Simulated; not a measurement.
# FeF2

```
Fe F
1.0
     4.69450    0.00000    0.00000
     0.00000    4.69450    0.00000
     0.00000    0.00000    3.30970
Fe F
2 4
Direct
  0.00000 0.00000 0.00000
  0.50000 0.50000 0.50000
  0.30100 0.30100 0.00000
  0.19900 0.80100 0.50000
  0.69900 0.69900 0.00000
  0.80100 0.19900 0.50000
```

Atoms are numbered in the order listed.

The cell is COD entry 9007536, as deposited and not checked against the literature; nothing was relaxed.

Semilocal functionals without U often leave such compounds metallic or with too small a gap, and the real magnetic order may differ.

Runs of this kind can end on a higher state of the open shell or of the magnetic order, so this needn't be the ground state of the method.

Methods: DFT, PBE, all-electron LAPW, scalar-relativistic; DFT, PBE, PAW with the program's default frozen-core files, scalar-relativistic; DFT, PBE, all-electron PAW with datasets made for the crystal, scalar-relativistic.

For LAPW: a Γ-centred 6×6×8 k mesh, Fermi–Dirac smearing of 0.08 eV, basis error target 1 meV/atom, spin-polarised from start moments Fe1 3, Fe2 3 μB. PAW takes a cutoff of 420 eV at this cell. The crystal-made all-electron datasets (AE datasets) take a cutoff of 440 eV at this cell. The runs share mesh, smearing and spin set-up. Values come from LAPW unless marked.

* Smallest direct gap on the path: 0.27 eV
* Volume per atom: 12.16 Å³

(1) Moment of the cell: what does the calculation give?

(2) Band gap: what does the calculation give?

(3) Stress xx, yy, zz (compression positive): what does the calculation give?

(4) Predict this quantity. Pressure at this cell.

(5) Give the computed value. Contact hyperfine fields (crystal-made datasets).

(6) Give the computed value. Moments in the spheres.

(7) Give the computed value. Bader charges (from the PAW run).

(8) Predict this quantity. Largest force.

(9) Give the computed value. Löwdin charges (with 0.20 e of the cell spilling out of the atomic basis, so their sizes and signs hang on that basis).

(10) Give the computed value. Field gradients Vzz (crystal-made datasets).

Results:

(1) 8.00 μB.

(2) 0.24 eV, indirect from A (0.5, 0.5, 0.5) to R (0, 0.5, 0.5) (the direct gap is only 0.02 eV larger) (so small a gap may close at points that the mesh and path miss).

(3) 3.64, 3.64, 4.30 GPa.

(4) 3.86 GPa.

(5) Fe1 -29.3, F3 10.5 T, core polarisation included, positive along the moment of the spin-up electrons.

(6) Fe1 3.60, F3 0.12 μB.

(7) Fe1 +1.53, F3 -0.76 e.

(8) 0.0012 Ry/bohr on F3.

(9) Fe1 1.36, F3 -0.63 e.

(10) Fe1 13.99 (η = 0.20), F3 -6.42 (η = 0.51) in 10²¹ V/m².

Timing: 3 timed runs behind this (inputs of 6 atoms) needed 40 s to 3.1 min of wall time each, on 2 threads (processor not recorded). The program was a development build.
